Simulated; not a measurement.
# YTl: under pressure

One table from this session's results is given with a row withheld; the runs are named, their logs left out.

Program: an electronic-structure code. Level of theory: DFT PBEsol, scalar-relativistic, plane waves, PAW. These are calculated values, not measurements.

1 further run of the same task is left out (set aside as unsound or not needed).

### The system as given

The structure is cubic, space group Pm-3m (No. 221). Conventional cell: a = 3.736 Å, b = 3.736 Å, c = 3.736 Å, α = 90.00°, β = 90.00°, γ = 90.00°. Y (site symmetry m-3m) has 8 Tl at 3.24 Å in its first shell of neighbours. Tl (site symmetry m-3m) has 8 Y at 3.24 Å in its first shell of neighbours.

Coordinates:

```cif
data_structure
_symmetry_space_group_name_H-M 'Pm-3m'
_symmetry_Int_Tables_number 221
_cell_length_a 3.7358
_cell_length_b 3.7358
_cell_length_c 3.7358
_cell_angle_alpha 90.000
_cell_angle_beta 90.000
_cell_angle_gamma 90.000
_cell_volume 52.14
loop_
_atom_site_label
_atom_site_type_symbol
_atom_site_symmetry_multiplicity
_atom_site_Wyckoff_symbol
_atom_site_fract_x
_atom_site_fract_y
_atom_site_fract_z
_atom_site_occupancy
Y1 Y 1 b 0.50000 0.50000 0.50000 1
Tl1 Tl 1 a 0.00000 0.00000 0.00000 1
```

It is the result of an earlier relaxation at this level (volume 26.07 Å³/atom; gap on the mesh: none (metal)).

Set-up of the first run:

Contents of input.yaml:

```yaml
crystal:
  lattice:
    - [3.7597825744, 0.0, 0.0]
    - [0.0, 3.7597825744, 0.0]
    - [0.0, 0.0, 3.7597825744]
  atoms:
    - { symbol: "Y", position: [0.5, 0.5, 0.5] }
    - { symbol: Tl, position: [0.0, 0.0, 0.0] }
basis:
  ecutwfc: 420
kpoints:
  mp_grid: { grid: [12, 12, 12] }
hamiltonian:
  xc: pbesol
scf:
  occupations: { method: gaussian, width: 0.1 }
output:
  forces: true
  stress: true
  eigenvalues: true
relax:
  adjacent_minimum: "off"
  f_tol: 0.008
  max_steps: 50
  cell: { stress_tol: 0.08, p_target: -2.0 }
```

Command:

```console
$ dft run input.yaml --threads 1 --pin off --max-ram 2560MiB --backend cpu --events-out ev --progress --plain --runs-dir out
```

Steps of the session up to this table: Relaxing at -2 GPa; 2 GPa; 5 GPa; Target pressure 10 GPa; Target pressure 20 GPa; Relaxing at 40 GPa.

One of the session's tables, all rows but one given; the rest of the session is left out.

Lengths are those of the vectors of the cell that was run:

```
P (GPa)  V (Å³/atom)  a (Å)  b (Å)  c (Å)  ΔH (eV/atom)
     -2        26.99  3.779  3.779  3.779        -0.331
      0        26.07  3.736  3.736  3.736         0.000
      2        25.29  3.698  3.698  3.698         0.320
      5        24.33  3.651  3.651  3.651         0.784
     10        23.12  3.589  3.589  3.589         1.524
     20            ?      ?      ?      ?             ?
     40        19.11  3.369  3.369  3.369         5.421
```

Q: Estimate the row for P (GPa) = 20 from the others.

Worked estimate for «V (Å³/atom)». A straight line through the neighbours (10, 23.12) and (40, 19.11) gives 23.12 + (19.11 − 23.12) × (20 − 10) / (40 − 10) = 21.78; a parabola fitted to 3 rows on both sides gives 21.16.

**Answer.** V (Å³/atom): 21.36; a (Å): 3.496; b (Å): 3.496; c (Å): 3.496; ΔH (eV/atom): 2.908. In «V (Å³/atom)» the line misses by +0.42 and the parabola by -0.20.

ΔH is E + PV over the energy at zero pressure; a, b and c are the vectors of the computed cell. 

Time and hardware: 7 timed runs behind this (inputs of 2 atoms) took 10 to 18 s of wall time each (median 14 s), on one thread of Arm Neoverse V1 or Arm Neoverse V2. For example: PBEsol cell relaxation, 18 s. The hosts were shared, and the program was a development build.
